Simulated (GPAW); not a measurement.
# CoO (Fm-3m) in GPAW: single point with LDA

Aim: the single point of CoO with LDA.

All numbers are computed with GPAW 26.7.0; they aren't measurements. Logs are shortened: lines on timing, memory, paths and dates and some standing lists are left out, and cuts for length are marked. The log counts tension as positive stress, the text compression.

**1. The structure**

It takes space group Fm-3m (No. 225, cubic). Conventional cell: a = 4.263 Å, b = 4.263 Å, c = 4.263 Å, α = 90.00°, β = 90.00°, γ = 90.00°. Co (site symmetry m-3m) has 6 O at 2.13 Å as nearest neighbours. Around O (site symmetry m-3m) lie 6 Co at 2.13 Å.

**2. Single point, LDA, collinear spin, ferromagnetic start**

run.py reads:

```python
from ase.dft.bandgap import bandgap
from ase.io import read, write
from ase.units import GPa
from gpaw import GPAW, PW

atoms = read('CoO.cif')
atoms.set_initial_magnetic_moments([3.0, 0.0])

calc = GPAW(mode=PW(550),
            xc='LDA',
            kpts={'size': (9, 9, 9), 'gamma': True},
            occupations={'name': 'fermi-dirac', 'width': 0.05},
            nbands=17,
            maxiter=120,
            txt='gpaw.txt')
atoms.calc = calc
energy = atoms.get_potential_energy()
forces = atoms.get_forces()
stress = atoms.get_stress()
calc.write('gs.gpw')
write('result.traj', atoms)
print(f'Energy: {energy:.6f} eV')
print('Forces (eV/A):')
print(forces.round(4))
print('Stress (GPa):', (stress / GPa).round(3))
print('Moments:', calc.get_magnetic_moments().round(3))
print('Fermi level:', round(calc.get_fermi_level(), 4), 'eV')
print(f'Gap: {bandgap(calc)[0]:.4f} eV, direct: {bandgap(calc, direct=True)[0]:.4f} eV')
```

CoO.cif reads:

```cif
data_CoO
_cell_length_a 3.01439621
_cell_length_b 3.01439621
_cell_length_c 3.01439621
_cell_angle_alpha 60.00000000
_cell_angle_beta 60.00000000
_cell_angle_gamma 60.00000000
_space_group_name_H-M_alt 'P1'
_space_group_name_Hall 'P 1'
_space_group_IT_number 1
loop_
_space_group_symop_operation_xyz
'x,y,z'
loop_
_atom_site_label
_atom_site_type_symbol
_atom_site_symmetry_multiplicity
_atom_site_Wyckoff_symbol
_atom_site_fract_x
_atom_site_fract_y
_atom_site_fract_z
_atom_site_occupancy
Co1 Co 1 a 0.0000000000 0.0000000000 0.0000000000 1
O1 O 1 a 0.5000000000 0.5000000000 0.5000000000 1
```

Potentials or basis: the program's PAW data sets (release 1.2.1) made for this functional, pw.

The run is started by

```sh
$ OMP_NUM_THREADS=1 python run.py
```

gpaw.txt:

```text
__  _  _
 | _ |_)|_||  |
 |__||  | ||/\| - 26.7.0

Input parameters:
  mode=PW(ecut=550.0),
  kpts=MonkhorstPack(size=(9, 9, 9), gamma=True),
  maxiter=120,
  nbands=17,
  occupations=Occupations(name='fermi-dirac', width=0.05),
  xc=XC(name='LDA')

Diagonalizing LCAO Hamiltonian
Converting LCAO to pw mode

                O

       Co

Atoms  # Å, Bohr magnetons
|   | symbol |        x |        y |        z |    initial magnetic moments |
|---|--------|----------|----------|----------|-----------------------------|
| 0 |     Co | 0.000000 | 0.000000 | 0.000000 | ( 0.0000,  0.0000,  3.0000) |
| 1 |      O | 3.014396 | 1.740362 | 1.230622 | ( 0.0000,  0.0000,  0.0000) |

Unit cell  # Å
| periodic |        x |        y |        z |  lengths |    angles |
|----------|----------|----------|----------|----------|-----------|
|      yes | 3.014396 | 0.000000 | 0.000000 | 3.014396 | 60.000000 |
|      yes | 1.507198 | 2.610544 | 0.000000 | 3.014396 | 60.000000 |
|      yes | 1.507198 | 0.870181 | 2.461244 | 3.014396 | 60.000000 |

Number of symmetries: 48
Symmetry operations  # r_c * U_cc + t_c -> r_c
|    | kind |            matrix            |
|----|------|------------------------------|
|  0 |  σ   |  1, 0, 0,  1, 0,-1,  1,-1, 0 |
|  1 |  C2  |  1, 0, 0,  1,-1, 0,  1, 0,-1 |
|  2 |  E   |  1, 0, 0,  0, 1, 0,  0, 0, 1 |
|  3 |  σ   |  1, 0, 0,  0, 0, 1,  0, 1, 0 |
|  4 |  C4  |  1, 0,-1,  1, 0, 0,  1,-1, 0 |
|  5 |  S6  |  1, 0,-1,  1,-1, 0,  1, 0, 0 |
|  6 |  σ   |  1, 0,-1,  0, 1,-1,  0, 0,-1 |
|  7 |  C3  |  1, 0,-1,  0, 0,-1,  0, 1,-1 |
|  8 |  S6  |  1,-1, 0,  1, 0, 0,  1, 0,-1 |
|  9 |  C4  |  1,-1, 0,  1, 0,-1,  1, 0, 0 |
| 10 |  C3  |  1,-1, 0,  0,-1, 1,  0,-1, 0 |
| 11 |  σ   |  1,-1, 0,  0,-1, 0,  0,-1, 1 |
| 12 |  σ   |  0, 1, 0,  1, 0, 0,  0, 0, 1 |
| 13 |  C4  |  0, 1, 0,  0, 1,-1, -1, 1, 0 |
| 14 |  C3  |  0, 1, 0,  0, 0, 1,  1, 0, 0 |
| 15 |  S6  |  0, 1, 0, -1, 1, 0,  0, 1,-1 |
| 16 |  C2  |  0, 1,-1,  1, 0,-1,  0, 0,-1 |
| 17 |  σ   |  0, 1,-1,  0, 1, 0, -1, 1, 0 |
| 18 |  S4  |  0, 1,-1,  0, 0,-1,  1, 0,-1 |
| 19 |  C4  |  0, 1,-1, -1, 1, 0,  0, 1, 0 |
| 20 |  C3  |  0, 0, 1,  1, 0, 0,  0, 1, 0 |
| 21 |  σ   |  0, 0, 1,  0, 1, 0,  1, 0, 0 |
| 22 |  S6  |  0, 0, 1,  0,-1, 1, -1, 0, 1 |
| 23 |  C4  |  0, 0, 1, -1, 0, 1,  0,-1, 1 |
| 24 |  S4  |  0, 0,-1,  1, 0,-1,  0, 1,-1 |
| 25 |  C3  |  0, 0,-1,  0, 1,-1,  1, 0,-1 |
| 26 |  C2  |  0, 0,-1,  0,-1, 0, -1, 0, 0 |
| 27 |  S6  |  0, 0,-1, -1, 0, 0,  0,-1, 0 |
| 28 |  S4  |  0,-1, 1,  1,-1, 0,  0,-1, 0 |
| 29 |  C4  |  0,-1, 1,  0, 0, 1, -1, 0, 1 |
| 30 |  C2  |  0,-1, 1,  0,-1, 0,  1,-1, 0 |
| 31 |  σ   |  0,-1, 1, -1, 0, 1,  0, 0, 1 |
| 32 |  C3  |  0,-1, 0,  1,-1, 0,  0,-1, 1 |
| 33 |  S6  |  0,-1, 0,  0, 0,-1, -1, 0, 0 |
| 34 |  S4  |  0,-1, 0,  0,-1, 1,  1,-1, 0 |
| 35 |  C2  |  0,-1, 0, -1, 0, 0,  0, 0,-1 |
| 36 |  C2  | -1, 1, 0,  0, 1, 0,  0, 1,-1 |
| 37 |  S6  | -1, 1, 0,  0, 1,-1,  0, 1, 0 |
| 38 |  S4  | -1, 1, 0, -1, 0, 1, -1, 0, 0 |
| 39 |  C3  | -1, 1, 0, -1, 0, 0, -1, 0, 1 |
| 40 |  S6  | -1, 0, 1,  0, 0, 1,  0,-1, 1 |
| 41 |  C2  | -1, 0, 1,  0,-1, 1,  0, 0, 1 |
| 42 |  C3  | -1, 0, 1, -1, 1, 0, -1, 0, 0 |
| 43 |  S4  | -1, 0, 1, -1, 0, 0, -1, 1, 0 |
| 44 |  C2  | -1, 0, 0,  0, 0,-1,  0,-1, 0 |
| 45 |  i   | -1, 0, 0,  0,-1, 0,  0, 0,-1 |
| 46 |  σ   | -1, 0, 0, -1, 1, 0, -1, 0, 1 |
| 47 |  C2  | -1, 0, 0, -1, 0, 1, -1, 1, 0 |

BZ-sampling:
  Number of BZ points: 729
  Number of IBZ points: 35

  Monkhorst-Pack size: [9, 9, 9]
  Monkhorst-Pack shift: [0, 0, 0]

K-points  # in reciprocal-cell coordinates
|     |                                coordinates |     weight |
|-----|--------------------------------------------|------------|
|   0 | (  0.00000000,   0.00000000,   0.00000000) | 0.00137174 |
|   1 | (  0.11111111,   0.11111111,   0.00000000) | 0.00823045 |
|   2 | (  0.11111111,   0.11111111,   0.11111111) | 0.01097394 |
|   3 | (  0.22222222,   0.11111111,   0.11111111) | 0.01646091 |
|   4 | (  0.22222222,   0.22222222,   0.00000000) | 0.00823045 |
|   5 | (  0.22222222,   0.22222222,   0.11111111) | 0.03292181 |
|   6 | (  0.22222222,   0.22222222,   0.22222222) | 0.01097394 |
|   7 | (  0.33333333,   0.22222222,   0.11111111) | 0.03292181 |
|   8 | (  0.33333333,   0.22222222,   0.22222222) | 0.03292181 |
|   9 | (  0.33333333,   0.33333333,  -0.33333333) | 0.01646091 |
| ... |                                            |            |
|  34 | (  0.44444444,   0.44444444,   0.44444444) | 0.01097394 |

Plane wave coefficients: 577
Cutoff: 550.0 eV

Spin-components: 2 (collinear spins)
Bands:           17
Projectors:      11
Spin-degeneracy: 1
Datatype:        complex128

Parallelization:
  kpt:    1
  domain: 1
  band:   1

Density:
  Valence electrons: 15.0
  Components: 2
  Grid points: [18 18 18]
  Charge: 0.0  # |e|

Potential:
  Grid points: [18 18 18]

species:
  Co:
    name:    Cobalt
    Z:       27.0
    valence: 9
    core:    18
    charge:  0.0  # [|e|]
    compensation charges:
      type: gauss
      rc: 0.32  # [Å]
      lmax: 2
    cutoffs:
      filter: 1.87  # [Å]
      core: 2.55  # [Å]
    projectors
    | kind |    occ | energy [eV] | rcut [Å] |
    |------|--------|-------------|----------|
    |   4s |  2.000 |      -5.672 |    1.005 |
    |   4p |  0.000 |      -1.387 |    1.058 |
    |   3d |  7.000 |      -8.461 |    1.005 |
    |    s |        |      21.539 |    1.005 |
    |    p |        |      25.825 |    1.058 |
    |    d |        |      18.750 |    1.005 |

    Using partial waves for Co as LCAO basis

  O:
    name:    Oxygen
    Z:       8.0
    valence: 6
    core:    2
    charge:  0.0  # [|e|]
    compensation charges:
      type: gauss
      rc: 0.21  # [Å]
      lmax: 2
    cutoffs:
      filter: 1.17  # [Å]
      core: 0.83  # [Å]
    projectors
    | kind |    occ | energy [eV] | rcut [Å] |
    |------|--------|-------------|----------|
    |   2s |  2.000 |     -23.752 |    0.688 |
    |   2p |  4.000 |      -9.195 |    0.598 |
    |    s |        |       3.459 |    0.688 |
    |    p |        |      18.016 |    0.598 |
    |    d |        |       0.000 |    0.619 |

    Using partial waves for O as LCAO basis

Reference energy: -39866.174772  # eV

eigensolver:
  PPCG
  Converge bands: occupied
  niter=2

density mixing:
  MSR1-Mixer
  Pratt-step length: 0.05
  Maximum mixing coefficient: 0.75
  Old densities: 10
  SVD Regularization: 0.005
  Good broyden scale: 1.0
  Trust region scale: 1.0
  Backstep threshold: 4.0
  History deletion threshold: 6.0
  Fourier metric: weight=20.0, sigma=0.015

occupation numbers:
  Fermi-Dirac:
    width: 0.0500  # eV

poisson solver:
  ecut: 4400.0  # eV

xc functional:
  name: None

convergence criteria:
- Maximum [total energy] change in last 3 cyles: 0.0005 eV / valence electron
- Maximum integral of absolute [dens]ity change: 0.0001 electrons / valence electron
- Maximum integral of absolute [eigenst]ate change: 4e-08 eV^2 / valence electron
maximum number of iterations: 120

SCF iterations
|iter     | |      energy | eigst |  dens |  magmom |
|---------|-|-------------|-------|-------|---------|
|iter:   1| |  -16.450983 | -0.05 |       |  +3.0020|
|iter:   2| |  -16.261800 | -2.02 | -0.92 |  +3.0019|
|iter:   3| |  -15.901153 | -2.21 | -0.96 |  +3.0009|
|iter:   4| |  -15.929737 | -2.79 | -1.26 |  +2.9133|
|iter:   5| |  -15.934729 | -3.02 | -1.56 |  +2.9034|
|iter:   6| |  -15.937996 | -3.60 | -1.65 |  +2.8365|
|iter:   7| |  -15.938220c| -5.44 | -2.51 |  +2.8326|
|iter:   8| |  -15.938242c| -5.89 | -3.08 |  +2.8343|
|iter:   9| |  -15.938253c| -6.07 | -3.31 |  +2.8405|
|iter:  10| |  -15.938255c| -7.95c| -4.07c|  +2.8414|

Converged in 10 steps
Energy contributions relative to reference atoms: (reference = -39866.174772)

Energy contributions:
  Kinetic:          19.952926
  Coulomb:         -17.324374
  Zero:              0.059147
  External:          0.000000
  Xc:              -18.609293
  Entropy:          -0.033323
  Spinorbit:         0.000000
  ----------------------------
  Free energy:     -15.954916
  Extrapolated:    -15.938255

dipole moment: (-16.159611, -9.329756, -6.597134)  # |e|*Ang

Total magnetic moment: (0.000000, 0.000000, 2.841421)

Local magnetic moments
|        x |        y |        z |
|----------|----------|----------|
| 0.000000 | 0.000000 | 2.427371 |  # Co   0
| 0.000000 | 0.000000 | 0.238415 |  # O    1

Fermi level: 8.410
Eigenvalues  # (at kpt = [0.000, 0.000, 0.000])
| band index |      eig [eV] | occ [0-1] |      eig [eV] | occ [0-1] |
|------------|---------------|-----------|---------------|-----------|
|          0 |       -11.788 |     1.000 |       -11.266 |     1.000 |
|          1 |         5.035 |     1.000 |         5.619 |     1.000 |
|          2 |         5.035 |     1.000 |         5.619 |     1.000 |
|          3 |         5.035 |     1.000 |         5.619 |     1.000 |
|          4 |         5.318 |     1.000 |         7.304 |     1.000 |
|          5 |         5.318 |     1.000 |         7.305 |     1.000 |
[... 9 lines left out ...]
|         15 |        29.327 |     0.000 |        30.206 |     0.000 |
|         16 |        29.327 |     0.000 |        30.207 |     0.000 |

No gap
No difference between direct/indirect transitions

Forces  # eV/Ang
|       x |        y |       z |
|---------|----------|---------|
| 0.00000 | -0.00000 | 0.00000 |  # Co   0
| 0.00000 | -0.00000 | 0.00000 |  # O    1

Stress tensor  # eV/Ang^3
|         x |         y |         z |
|-----------|-----------|-----------|
|  0.190560 | -0.000000 | -0.000000 |
| -0.000000 |  0.190560 | -0.000000 |
| -0.000000 | -0.000000 |  0.190560 |

# Writing to gs.gpw (mode='')
```

It took 23 s on 1 thread of Arm Neoverse V1, shared host; peak memory 0.14 GiB.

These settings aren't checked as converged: the numbers below hold their error.

What came out:

```yaml
Free_energy: -15.9549 eV
Pressure: -30.5 GPa
Band_gap_on_the_k_mesh: none (metal or under the smearing width)
Net_moment: 2.84 μB per cell
Site_moments: Co +2.43; O +0.24 μB
```

Caveat: the cutoff is short for stress and forces, so pressures can be off by a GPa or more; the pressure on the cell as given is tens of GPa; a cell with one magnetic atom can't hold antiferromagnetic order, which such compounds often take; semilocal functionals often make such compounds metallic where correlation or magnetic order opens a gap, which also shifts bond lengths.
